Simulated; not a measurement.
Crystal: HgTe (Coloradoite).

```
Hg Te
1.0
     0.00000    3.21450    3.21450
     3.21450    0.00000    3.21450
     3.21450    3.21450    0.00000
Hg Te
1 1
Cartesian
  0.0000 0.0000 0.0000
  4.8217 4.8217 4.8217
```

Below is the output of the program for this cell. Logs are shortened: lines on timing, memory, paths and dates and some standing lists are left out, and cuts for length are marked.

```text
Warning: RAYON_NUM_THREADS=2 ignored (pool sized by the plan → 2); use --threads N
Engine: dft, aarch64-unknown-linux-gnu
Pseudopotentials: kind: paw
Pseudopotential: Hg, paw, valence charge 20, recommended cutoff 420 eV (normal), Hg.paw
Pseudopotential: Te, paw, valence charge 16, recommended cutoff 420 eV (normal), Te.paw
Functional definition: PBE
  parameter kappa = 0.804
  parameter beta = 0.06672455060314922
  exchange = pbe_x(kappa = kappa, mu = beta*pi^2/3)
  correlation = pbe_c(beta = beta)
Crystal: 2 atoms, lattice volume = 66.431 Å³
Basis set: ecut = 420 eV, 1291 PW (Γ), exchange–correlation on 64×64×64 points (8 copies of the dense FFT grid, shifted against one another)
Bands: 22, of which v1, the nominal top of the filled ones, is band 18 counted from 1 (17 counted from 0)
Symmetry: 24 space group operations
Space group: F-43m (ITA 216), of the structure as read, at distance tolerance 4.1e-5 Å
k-points: 20 of 343 (time reversal used)
Non-local potential: Hg, projectors of the file, l = 0: 3, l = 1: 2, l = 2: 2, l = 3: 1
Non-local potential: Te, projectors of the file, l = 0: 2, l = 1: 2, l = 2: 2, l = 3: 2
PAW form: soft (Blöchl's): semilocal exchange-correlation on the pseudo side does not see the compensation charge
PAW one-centre angular grid: Hg, 590 points (default); XC on 64 Gauss nodes
PAW one-centre angular grid: Te, 590 points (default); XC on 64 Gauss nodes
Initial density: superposition of atomic densities (neutral atoms: chi_scale 0, normalization atom), corrected by the library's trained network
Initial wavefunctions: pseudopotential atomic-orbital guess
Functional: x = pbe(κ = 0.804, μ = 0.2195149727645171), c = pbe(β = 0.06672455060314922)
[... 79 lines left out ...]
SCF converged after 7 iterations
Free energy (F): -20792.312435 eV
Harris-Foulkes:  -20792.312435 eV  (|F-HF|=3.64e-12)
Internal energy: -20792.311779 eV  (E = F + TS)
E sigma→0 (E₀):  -20792.312107 eV
Entropy (-TS):   -0.000656 eV (-0.328 meV/atom)
Fermi energy:    13.867812 eV
--- Per-component energies (eV) ---
  E_band       = -640.020367
  E_kinetic    = 793.976358
  E_local      = -4206.710912  (includes V_loc(G=0)·N_el)
  E_nonlocal   = -238.791913
  E_hartree    = 2102.162905
  E_xc         = -349.158471
  E_vxc        = -372.573254  (∫ρ·V_xc dr)
  E_paw        = -14606.566645  (= ΣΔE_a)
  E_vpaw       = -820.247121  (= ΣTr[D̂ρ^β])
  E_aug_tail   = 0.000670  (compensation charges beyond the density's cutoff)
  E_ewald      = -4287.223772
  E_smearing   = -0.000656  (= −TS)
  E_closure    = 0.000000  (closes the sum)
  Σ components = -20792.312435   (vs F -20792.312435, Δ=0.00e0)
--- Forces (eV/Å), atoms counted from 1 ---
  atom   1  Hg    -0.00000000    -0.00000000     0.00000000
  atom   2  Te     0.00000000    -0.00000000    -0.00000000
  max |Σ_I F_I| component: 6.01e-17 eV/Å
--- Stress (GPa, compression-positive) ---
       29.975195      -0.000000       0.000000
       -0.000000      29.975195       0.000000
        0.000000       0.000000      29.975195
  P = ⅓ Tr σ = 29.9752 GPa (299.752 kbar)
--- Band table (eV; the first three rows and the last of 20) ---
  k-point 0: bands = ["-102.5910", "-51.0663", "-51.0663", "-51.0663", "-24.0138", "-24.0138", "-24.0138", "-23.9887", "-23.9887", "-0.5842", "4.4501", "4.4501", "4.4501", "5.3621", "5.3621", "13.7926", "13.8186", "13.8186", "13.8186", "17.4225", "17.4225", "17.4225"]
  k-point 1: bands = ["-102.5910", "-51.0664", "-51.0663", "-51.0663", "-24.0143", "-24.0138", "-24.0138", "-23.9885", "-23.9885", "-0.4221", "4.4756", "4.4971", "4.4971", "5.3548", "5.3548", "11.5428", "13.4158", "13.4158", "14.8382", "17.6971", "17.8676", "17.8676"]
  k-point 2: bands = ["-102.5910", "-51.0667", "-51.0663", "-51.0663", "-24.0154", "-24.0136", "-24.0136", "-23.9882", "-23.9882", "-0.0292", "4.5913", "4.5913", "4.6824", "5.3598", "5.3598", "9.0285", "12.7048", "12.7048", "14.7069", "18.4209", "18.4209", "19.3475"]
  k-point 19: bands = ["-102.5910", "-51.0668", "-51.0667", "-51.0665", "-24.0161", "-24.0147", "-24.0129", "-23.9883", "-23.9872", "0.6805", "4.7274", "4.9065", "5.2132", "5.3048", "6.1870", "6.7879", "9.2568", "10.3702", "16.8050", "18.1549", "19.4706", "20.1825"]
--- Relaxed structure (6 steps of the walk, 6 accepted, 1 SCFs on fresh bases) ---
  F+E_penalty+E_count = -20792.31243492 eV   max|allowed force component| = 3.816e-17 eV/Å   (the final SCF, on the basis selected at the relaxed cell)
  cell:  # Å, volume = 51.6822 Å³
    - [7.729309967262737e-33, 2.9564490594743495, 2.9564490594743495]
    - [2.9564490594743495, -1.696904260693803e-32, 2.9564490594743495]
    - [2.9564490594743495, 2.9564490594743495, 3.705428667839748e-33]
  atoms:
    - { symbol: Hg, position: [1.285650854668204e-34, -9.274161019596852e-34, -7.50171032675331e-34] }
    - { symbol: Te, position: [0.7499999999999999, 0.7499999999999999, 0.7499999999999999] }
```

Q: Write the input and the command behind it.

A: Relaxation of cell and atoms with PBE, no spin polarisation. The files as run (others can give the same):

input.yaml
```yaml
crystal:
  lattice:
    - [0.0, 3.2145, 3.2145]
    - [3.2145, 0.0, 3.2145]
    - [3.2145, 3.2145, 0.0]
  atoms:
    - { symbol: Hg, position: [0.0, 0.0, 0.0] }
    - { symbol: Te, position: [0.75, 0.75, 0.75] }
hamiltonian:
  xc: pbe
  pseudopotentials: { kind: paw }
kpoints:
  mp_grid: { grid: [7, 7, 7] }
scf:
  occupations: { method: fermi_dirac, width: 0.05 }
output:
  forces: true
  stress: true
  eigenvalues: true
relax:
  f_tol: 0.01
  max_steps: 40
  cell: { stress_tol: 0.05, p_target: 30.0 }
```

Potentials or basis: built-in PAW.
Launch:
```sh
$ dft run input.yaml --threads 2 --pin off --max-ram 5632MiB --backend cpu --events-out ev --progress --plain --runs-dir out
```

Caveat: the volume moved by over 15 %; the plane-wave basis is chosen anew once the cell has moved, so the energies of steps on either side of that aren't comparable.

Cost: the PBE cell relaxation behind this (2 atoms in its input) took 15 s of wall time on 2 threads of Arm Neoverse V1, with a peak memory of 0.36 GiB. The host was shared, so the time is rough. The program was a development build.
